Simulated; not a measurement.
# BaZrO3 (perovskite): a single-point run

Aim: a sound single-point run of BaZrO3 (perovskite). The structure is shown as the input types it.

Program: an electronic-structure code. Level of theory: DFT r2SCAN, scalar-relativistic, plane waves, PAW. These are calculated values, not measurements.

**Experimental background.**

The cubic cell edge at room temperature is 4.192 ± 0.001 Å by X-ray diffraction on powder made by solid-state reaction [2]. A reference work gives 4.1924 ± 0.0007 Å for undoped powder [3]. Zr K-edge EXAFS at room temperature gives a first-shell Zr–O distance of 2.11 ± 0.01 Å [2], slightly more than half the cell edge.

Infrared reflectivity on the (001) face of a floating-zone crystal, analysed by Kramers-Kronig transformation, gives zone-centre TO modes at 123, 217 and 516 cm⁻¹ and LO modes at 144, 398 and 701 cm⁻¹ [4].

At the R point, the Ba-dominated acoustic mode hardly changes with temperature. Its average energy is 13.0 meV by inelastic neutron scattering and 13.4 meV by inelastic X-ray scattering, both on floating-zone crystals [7]. The branch tends towards about 11 meV at M [7].

The antiphase octahedral tilt mode at R softens strongly on cooling. Neutron scattering gives 9.4 meV at 296 K and 5.6 meV at 2 K, from fits with an ad hoc asymmetric lineshape; X-ray scattering gives 8.3 meV at room temperature and 5.2 meV at 80 K [7]. Earlier powder work, quoted in the same paper, found 5.8 meV at 5 K but an energy that stayed essentially constant on heating [7]. Even near 2 K, zero-point motion stiffens this anharmonic mode, so a harmonic calculation on the static lattice should give a lower, possibly imaginary, frequency.

Single-crystal Raman spectra at 4 K show peaks at 451, 648, 741 and 838 cm⁻¹ [1]. The upper three lie at 613, 728 and 843 cm⁻¹ at 1200 K, much smaller shifts than thermal softening commonly produces [1]. First-order scattering is forbidden in the cubic phase, so these peaks are not to be compared with zone-centre modes. A later study assigns the cubic-phase spectrum to two-phonon scattering [8], but the overtone density of states does not account for the three lower peaks [1].

Under pressure, Raman scattering on a floating-zone crystal places the transition to rhombohedral R-3c at 8.4 GPa at room temperature, the symmetry being assigned from the spectra [8]. Two earlier results are quoted there: 9 GPa for the same transition in ceramics, by Raman scattering, and 17.2 GPa for a single transition to tetragonal I4/mcm in commercial powder, by synchrotron diffraction [8].

The remaining values are compiled and are not fine tests. Mean linear expansion coefficients are 4.7 × 10⁻⁶ K⁻¹ for 100–300 K, 7.5 ± 0.2 × 10⁻⁶ K⁻¹ for 298–1675 K and 8.02 × 10⁻⁶ K⁻¹ for 30–1000 °C [9]. At 298.15 K the heat capacity is 24.31 cal K⁻¹ mol⁻¹ [6] and the standard entropy 29.8 cal K⁻¹ mol⁻¹ [5].

Two compiled ceramic values are doubtful. An elastic modulus of 181 GPa [10] is well below the roughly 240 GPa usual for dense material, and a relative permittivity of 32 at 1 MHz [11] is somewhat below the usual value of about 40.

Sources

[1] "Lattice dynamics and Raman spectrum of BaZrO3 single crystals" (2019, arXiv:1907.02008)
[2] "EXAFS study of lead-free relaxor ferroelectric BaTi(1-x)Zr(x)O3 at the Zr K-edge" (2006, arXiv:cond-mat/0602127)
[3] a printed reference work, on structure of gallium-doped barium zirconate proton conductors
[4] "Pressure-Dependent Structure of BaZrO3 Crystals as Determined by Raman Spectroscopy" (2022, doi:10.3390/ma15124286)
[5] a printed reference work, on thermochemical data of barium, beryllium, bismuth, boron compounds
[6] a printed reference work, on thermochemical properties of barium and beryllium compounds
[7] "Anharmonicity of the antiferrodistortive soft mode in barium zirconate BaZrO$_3$" (2023, arXiv:2303.12548)
[8] "Pressure-dependent structure of BaZrO$_3$ crystals as determined by Raman Spectroscopy" (2022, arXiv:2206.14042)
[9] a printed reference work, on thermal expansion of barium zirconate and cerate perovskites
[10] a printed reference work, on thermal barrier coatings and ceramic top-layer materials
[11] a printed reference work, on dielectric properties of high-frequency capacitor ceramics

The runs below aren't set against these values.

**1. The system as given**

Symmetry: Pm-3m, No. 221, cubic system. Conventional cell: a = 4.205 Å, b = 4.205 Å, c = 4.205 Å, α = 90.00°, β = 90.00°, γ = 90.00°. Around Ba (site symmetry m-3m) lie 12 O at 2.97 Å. Zr (site symmetry m-3m) is surrounded by 6 O at 2.10 Å. Around O (site symmetry 4/mmm) lie 2 Zr at 2.10 Å and 4 Ba at 2.97 Å.

Structure file:

```
Ba Zr O
1.0
     4.20505    0.00000    0.00000
     0.00000    4.20505    0.00000
     0.00000    0.00000    4.20505
Ba Zr O
1 1 3
Direct
  0.00000 0.00000 0.00000
  0.50000 0.50000 0.50000
  0.00000 0.50000 0.50000
  0.50000 0.50000 0.00000
  0.50000 0.00000 0.50000
```

**2. The run**

Contents of input.yaml:

```yaml
crystal:
  lattice:
    - [4.2050464628, 0.0, 0.0]
    - [0.0, 4.2050464628, 0.0]
    - [0.0, 0.0, 4.2050464628]
  atoms:
    - { symbol: Ba, position: [0.0, 0.0, 0.0] }
    - { symbol: Zr, position: [0.5, 0.5, 0.5] }
    - { symbol: O, position: [0.0, 0.5, 0.5] }
    - { symbol: O, position: [0.5, 0.5, 0.0] }
    - { symbol: O, position: [0.5, 0.0, 0.5] }
basis:
  ecutwfc: 500
  ecutrho_ratio: 4
kpoints:
  mp_grid: { grid: [6, 6, 6] }
hamiltonian:
  xc: r2scan
scf:
  occupations: { method: gaussian, width: 0.05 }
  max_iter: 100
output:
  forces: true
  stress: true
magnetization:
  spin_polarized: true
  initial_magnetization: 40
```

The run is started by

```console
dft run input.yaml --threads 4 --pin off --max-ram 7168MiB --backend cpu --events-out ev --progress --plain --runs-dir out
```

What happens when this is run?

The run converged and reported no error, with warnings (given moment on shells, seeded moment not kept, stability check not made). Its log warns: «where an SCF of this run starts from atoms to list the orders of its open shells, Zr (site 1, from 0) starts with 2.00 μB on its 4d shell ...»

The suspect setting: magnetization.spin_polarized is true; magnetization.initial_magnetization is 40. The risk: unrealistic starting moment. The run ends with a total moment of 0.00 μB. The run converged, but that does not make its result sound.

Run again and compare: delete magnetization.spin_polarized and magnetization.initial_magnetization (the default then holds).

Of two timed runs behind this (inputs of 5 atoms), the shorter took 1.1 s of wall time and the longer 4.2 s, on 4 threads of AMD EPYC 9R45 (Zen 5). Among them: r2SCAN single point, 1.1 s. The hosts were shared, and the program was a development build.
